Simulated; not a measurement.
## Does this entry for LiCdPO4 lie near equilibrium?

The cell is a COD entry, taken as it stands.

Space group Pna2_1 (No. 33); a = 10.7130, b = 4.8010, c = 6.2840 Å.

```
site  Wyckoff  site symmetry       x       y       z
  Li       4a              1  0.9976  0.4863  0.0048
  Cd       4a              1  0.2156  0.0450  0.2500
   P       4a              1  0.9107  0.8954  0.2475
 O13       4a              1  0.0440  0.7747  0.2482
 O17       4a              1  0.9067  0.2114  0.2509
 O21       4a              1  0.8414  0.7751  0.4471
 O25       4a              1  0.8475  0.7536  0.0556
```

One atom of each set is listed.

Method: Kohn–Sham DFT, PBE, plane waves and PAW, scalar-relativistic, 420 eV cutoff, Γ-centred 2×4×4 k-points, Fermi–Dirac smearing 0.02 eV.

(1) Do the atoms and the cell lie near the calculated equilibrium?

Answers

(1) Not quite. The largest force is 1.3 eV/Å, on atom 25 (O: 1 P at 1.54 Å, 1 Li at 2.08 Å, 1 Cd at 2.25 Å; also 1 Cd at 2.35 Å), and the pressure is 6.8 GPa. Relaxing the atoms is still advisable, since electric field gradients respond to shifts of a few hundredths of an ångström.

Cost: the run behind this (28 atoms in its input) took 2 min of wall time on one thread of Arm Neoverse V1. The command was `dft run input.yaml --threads 1 --pin off --max-ram 3072MiB --backend cpu --events-out ev --progress --plain --runs-dir out`. The host was shared, and the program was a development build.
